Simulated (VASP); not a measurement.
ZrO2:

```
CELL_PARAMETERS angstrom
5.42060 0.00000 0.00000
-1.93807 5.06841 0.00000
-1.70992 -2.48582 4.88659
ATOMIC_POSITIONS crystal
Zr 0.50000 0.00000 0.00000
Zr 0.68254 0.81711 0.49966
Zr 0.31746 0.18289 0.50034
O 0.32644 0.82661 0.23045
O 0.87397 0.03165 0.28554
O 0.46460 0.62533 0.71211
O 0.12603 0.96835 0.71446
O 0.53540 0.37467 0.28789
O 0.67356 0.17339 0.76955
```

The cell comes from a database or a generator and needn't be the stable form of this composition.

| Item | Value |
| --- | --- |
| Program | VASP 6.6.1 |
| Task | single point |
| Functional | PBE |
| Potentials or basis | VASP PAW PBE potentials, release 64 (Zr_sv, O) |
| Cutoff | 520 eV |
| k mesh | 6 × 6 × 6 |
| Occupations | fermi-dirac, width 0.05 eV |
| Spin | no spin polarisation |

On this cell: pressure 2.6 GPa; largest force 0.186 eV/Å; band gap on the k mesh 4.06 eV, indirect (least direct gap 4.44 eV).

The same run follows on a disturbed copy (atoms moved at random, drawn with an rms of 0.05 Å):

```xyz
9
Lattice="5.4206 0.0000 0.0000 -1.9381 5.0684 0.0000 -1.7099 -2.4858 4.8866" Properties=species:S:1:pos:R:3 pbc="T T T"
Zr    2.6934    0.0065    0.0266
Zr    1.2634    2.8674    2.4075
Zr    0.5390   -0.3196    2.4572
O    -0.2006    3.6412    1.1196
O     4.1521   -0.5537    1.4217
O     0.0772    1.3852    3.5040
O    -2.3441    3.1517    3.5322
O     1.7001    1.1782    1.4259
O     1.9967   -1.0448    3.7241
```

What changes?

The energy moves by +19.7 meV/atom; pressure 4.1 GPa; largest force 1.719 eV/Å; band gap on the k mesh 4.11 eV, indirect (least direct gap 4.46 eV).

Forces on the atoms (eV/Å):
```
Zr   0.881  0.043 -0.707
Zr   0.303  0.958  1.013
Zr  -0.742 -0.088  0.356
O   -0.518 -0.840 -0.063
O    0.777 -0.052  0.248
O    0.284 -0.064 -0.287
O   -1.498 -0.200 -0.818
O   -0.039  0.097 -0.070
O    0.552  0.147  0.329
```

Stress tensor (GPa, compression positive):
```
 3.49 -0.03 -0.93
-0.03  4.97  0.24
-0.93  0.24  3.94
```

A k mesh can miss the band edges.

Of two timed runs behind this (PBE single point; inputs of 9 atoms), the shorter needed 7.7 min of wall time and the longer 7.9 min, on one MPI rank of AMD EPYC 9R45 (Zen 5). Launch command: `mpirun -np 1 vasp_std > vasp.out`. The hosts were shared, so the times are rough.
